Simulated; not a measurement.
# BaCu2S2: field gradients at two levels of theory

Cell: a COD entry whose atoms were relaxed with PBE, the cell held.

Space group Pnma (No. 62); a = 9.3081, b = 4.0612, c = 10.4084 Å.

| site | Wyckoff | site symmetry | x | y | z |
| --- | --- | --- | --- | --- | --- |
| Ba | 4c | .m. | 0.2593 | 0.7500 | 0.3240 |
| Cu5 | 4c | .m. | 0.4175 | 0.7500 | 0.0439 |
| Cu9 | 4c | .m. | 0.0577 | 0.2500 | 0.1140 |
| S13 | 4c | .m. | 0.4807 | 0.2500 | 0.1672 |
| S17 | 4c | .m. | 0.1574 | 0.7500 | 0.0409 |

One atom of each set is listed.

First run. Computed with an electronic-structure code: DFT, PBE, plane waves and PAW, scalar-relativistic, 420 eV cutoff, Γ-centred 3×7×3 k-points, Fermi–Dirac smearing 0.02 eV.

```json
{"site": "Ba", "V_zz (10²¹ V/m²)": "-6.01", "η": "0.17"}
{"site": "Cu5", "V_zz (10²¹ V/m²)": "0.84", "η": "0.99"}
{"site": "Cu9", "V_zz (10²¹ V/m²)": "-2.49", "η": "0.81"}
{"site": "S13", "V_zz (10²¹ V/m²)": "-6.99", "η": "0.96"}
{"site": "S17", "V_zz (10²¹ V/m²)": "-4.08", "η": "0.61"}
```

Second run. The same atoms and settings, except that the functional is r2SCAN and the cutoff is 500 eV.

Question: What does the second run give?

Answer: 

```tsv
site	V_zz	η	change of V_zz
Ba	-6.50	0.10	-0.49
Cu5	-0.93	0.85	–
Cu9	-2.96	1.00	-0.47
S13	-6.61	0.98	+0.38
S17	-3.86	0.60	+0.22
```

The largest change of V_zz along a kept axis is on Ba, from -6.01 to -6.50. In per cent, |V_zz| changes by +8 on Ba, +19 on Cu, -5 on S (all sites that start above 0.5, bar those whose gradient vanishes or changes sign or whose main axis turns by over 40°). Where |V_zz| stays above 0.1 and the axes keep their order, η moves most on Cu9, from 0.81 to 1.00. On Cu5 the largest principal value lies along another axis in the second run, so the two V_zz can't be compared directly.

For the first run: Without spin–orbit coupling (the program notes it for Ba) the gradients can shift by some per cent, and by up to a factor of two, as the program warns. With a gap of 0.9 eV on this mesh, small gradients can still move by 0.1 × 10²¹ V/m² or more as the k-mesh gets denser.
For the second run: Without spin–orbit coupling (the program notes it for Ba) the gradients can shift by some per cent, and by up to a factor of two, as the program warns.

Timing: of two timed runs behind this (inputs of 20 atoms), the shorter took 3.4 min of wall time and the longer 5.4 min, on one thread of Arm Neoverse V1. Launch command: `dft run input.yaml --threads 1 --pin off --max-ram 3072MiB --backend cpu --events-out ev --progress --plain --runs-dir out`. The hosts were shared with other jobs. The program was a development build.
